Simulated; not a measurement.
# B6P: computed properties

Method: DFT r2SCAN, scalar-relativistic, plane waves, PAW.

Cutoff 500 eV; k points 6×6×6 on the computed 14-atom cell (Γ-centred); Gaussian smearing, width 0.02 eV; no spin polarisation.

The structure is relaxed at this level of theory with its symmetry kept. Whether it is the stable form of this composition wasn't checked.

The structure is trigonal, space group R-3m (No. 166). The conventional cell has a = 5.980 Å, b = 5.980 Å, c = 11.829 Å, α = 90.00°, β = 90.00°, γ = 120.00°. B (site symmetry m) has 5 B at 1.75 to 1.80 Å and 1 P at 1.91 Å as nearest neighbours. Around B (site symmetry m) lie 6 B at 1.74 to 1.88 Å. P (site symmetry 3m) is surrounded by 3 B at 1.91 Å.

```json
{
  "Volume per atom": "8.72 Å³",
  "Formation energy from the elements' standard states (uncorrected)": "-0.326 eV/atom",
  "Generalised Kohn–Sham band gap": "2.67 eV, indirect from T to L",
  "Löwdin character of the top 1 eV of the valence band": "B 2p 84 %, P 3p 10 %",
  "Löwdin character of the lowest 1 eV of the conduction band": "B 2p 48 %, P 3p 34 %, unprojected 6 %",
  "Electron masses at the edge by Cartesian direction of the standard setting (m_e; degenerate bands sorted by energy; no spin-orbit coupling)": "x: 0.52; y: 0.42; z: 0.25",
  "Hole masses at the edge by Cartesian direction of the standard setting (m_e; degenerate bands sorted by energy; no spin-orbit coupling)": "x: 1.0; y: 1.0; z: 0.32",
  "Bulk modulus": "206 GPa",
  "Its pressure derivative": "3.6",
  "Electronic dielectric constant xx, yy, zz of the standard setting (independent particles)": "7.6, 7.6, 7.8"
}
```

Cost: 12 runs of about 24 core-minutes in all, on Intel Xeon Processor @ 2.70GHz (shared hosts).